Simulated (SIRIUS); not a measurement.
# CsAu under changes of volume

One of the cells (39.372 Å³/atom); the others are scaled copies at fixed shape and fractional positions:

```
Au Cs
1.0
     4.28620    0.00000    0.00000
     0.00000    4.28620    0.00000
     0.00000    0.00000    4.28620
Au Cs
1 1
Direct
  0.00000 0.00000 0.00000
  0.50000 0.50000 0.50000
```

* Program: SIRIUS 7.10.0
* Functional: PBE
* Potentials or basis: PseudoDojo 0.4.1 PBE standard (scalar relativistic)
* Cutoff: 1054 eV
* Density cutoff: 4214 eV
* k mesh: 6 × 6 × 6
* Occupations: fermi-dirac, width 0.05 eV
* Spin: no spin polarisation

```csv
volume (Å³/atom),energy over the lowest point (meV/atom),pressure (GPa),gap on the mesh (eV)
36.284,?,?,?
37.056,20.20,1.6,0.92
37.828,13.31,1.3,0.95
39.372,4.12,0.7,1.01
40.144,1.49,0.4,1.04
40.916,0.00,0.2,1.06
```

What does the run at 36.284 Å³/atom give?

Energy over the lowest point 28.85 meV/atom; pressure 2.0 GPa; gap on the mesh 0.89 eV.

Worked out: A Birch-Murnaghan fit of order 3 (a polynomial in V^(-2/3)) to the other rows has its minimum at 41.70 Å³/atom, just outside them, with B0 = V·E''(V) = 10.1 GPa and B' = 5.0. It gives 28.86 meV/atom at 36.284 Å³/atom, against the run's 28.85, and -dE/dV = 2.0 GPa, against 2.0. A straight line through the other rows of the gap, of slope 1.44 eV per unit of ln V, extrapolates to 0.89 eV, against the run's 0.89.

Energies are extrapolated to zero smearing.

Caveats: spin-orbit coupling is left out, which moves the levels of the heavy elements.

A mesh can miss the band edges.

Cost: 6 timed runs behind this (PBE single point; inputs of 2 atoms) took 94 s to 1.7 min of wall time each (median 98 s), on one thread of Arm Neoverse V1. The hosts were shared, so the times are rough.
